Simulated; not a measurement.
Cs₂LiIrC₆N₆: field gradients at two levels of theory

Cell: a Materials Project structure (computed, not necessarily an observed phase).

Space group Fm-3m (No. 225); a = 10.8597 Å.

| site | Wyckoff | site symmetry | x | y | z |
| --- | --- | --- | --- | --- | --- |
| Cs | 8c | -43m | 0.7500 | 0.7500 | 0.7500 |
| Li | 4b | m-3m | 0.5000 | 0.5000 | 0.5000 |
| Ir | 4a | m-3m | 0.0000 | 0.0000 | 0.0000 |
| C | 24e | 4m.m | 0.1862 | 0.5000 | 0.5000 |
| N | 24e | 4m.m | 0.7057 | 0.5000 | 0.5000 |

One atom of each set is listed; the run and its k-mesh use a cell of 16 atoms with edges of 7.68, 7.68, 7.68 Å.

First run. Level of theory: DFT, PBE, plane waves and PAW, scalar-relativistic, 420 eV cutoff, Γ-centred 5×5×5 k-points, Fermi–Dirac smearing 0.05 eV.

```json
{"site": "C", "V_zz (10²¹ V/m²)": "-4.77", "η": "0.00"}
{"site": "N", "V_zz (10²¹ V/m²)": "-7.43", "η": "0.00"}
```

Second run. The same atoms and settings, except that the functional is r2SCAN and the cutoff is 500 eV.

**Question.** What does the second run give?

**Answer.** 

| site | V_zz | η | change of V_zz |
| --- | --- | --- | --- |
| C | -5.16 | 0.00 | -0.39 |
| N | -7.70 | 0.00 | -0.27 |

The largest change of V_zz is on C, from -4.77 to -5.16. In per cent, |V_zz| changes by +8 on C, +4 on N (all sites that start above 0.5). Sites without a gradient aren't listed.

Without spin–orbit coupling the gradients at and beside Ir can be off by some per cent, at some sites by more.
For the first run: The largest force is 0.4 eV/Å, so the atoms aren't at the calculated equilibrium and relaxing them would move these values.
For the second run: The largest force is 1.3 eV/Å, so the atoms aren't at the calculated equilibrium and relaxing them would move these values.

Cost: of two timed runs behind this (inputs of 16 atoms), the shorter took 30 s of wall time and the longer 59 s, on one thread of Arm Neoverse V1. Launch command: `dft run input.yaml --threads 1 --pin off --max-ram 2560MiB --backend cpu --events-out ev --progress --plain --runs-dir out`. The hosts were shared, so the times are rough. The program was a development build.
